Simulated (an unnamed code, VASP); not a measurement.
# Two plane-wave programs on LiHF2

```
F Li H
1.0
     1.45714    0.84128    4.33738
    -1.45714    0.84128    4.33738
     0.00000   -1.68256    4.33738
F Li H
2 1 1
Cartesian
  0.0000 0.0000 7.6342
  0.0000 0.0000 5.3779
  0.0000 0.0000 0.0000
  0.0000 0.0000 6.5061
```

Change from the starting cell: volume scaled by 0.98.

Alike in both runs: task single point; functional PBE; k mesh 11 × 11 × 11; occupations fermi-dirac, width 0.05 eV; no spin polarisation.

```csv
,VASP,unnamed code
version,VASP 6.6.1,unnamed code
potentials or method,"VASP PAW PBE potentials, release 64 (F, Li_sv, H)",unnamed-code PAW
plane-wave cutoff (eV),520,420
valence electrons in the cell,18,18
```

VASP gave:

* gap on the k mesh at the Fermi level (eV): 8.55
* least direct gap on the mesh (eV): 8.76
* rms of the force components (eV/Å): 0.108

Problem. Which values does the unnamed code return?

Solution. gap on the k mesh at the Fermi level (eV): 8.58; least direct gap on the mesh (eV): 8.79; rms of the force components (eV/Å): 0.081.

Atom by atom the forces differ by 0.026 eV/Å (rms over components). With one functional, cell and mesh, what is left measures potentials, basis and numerics.

Caveats: an odd mesh through Γ misses points on the zone boundary, where band edges often lie (VASP); odd divisions of the mesh miss points on the zone boundary, where band edges often lie, so the gap on the mesh can be too wide (unnamed code).

Cost of the runs:

|  | VASP | unnamed code |
| --- | --- | --- |
| wall time | not given | 2 s |
| run on | 1 core | 2 threads |
| processor | Intel Xeon Platinum 8488C (Sapphire Rapids) | Arm Neoverse V2 |
| launch command | `mpirun -np 1 vasp_std > vasp.out` | `dft run input.yaml --threads 2 --pin off --max-ram 5120MiB --backend cpu --events-out ev --progress --plain --runs-dir out` |

Each run was timed once on a host shared with other jobs, which can slow it. A run may also have computed things that aren't shown. The unnamed code was a development build.
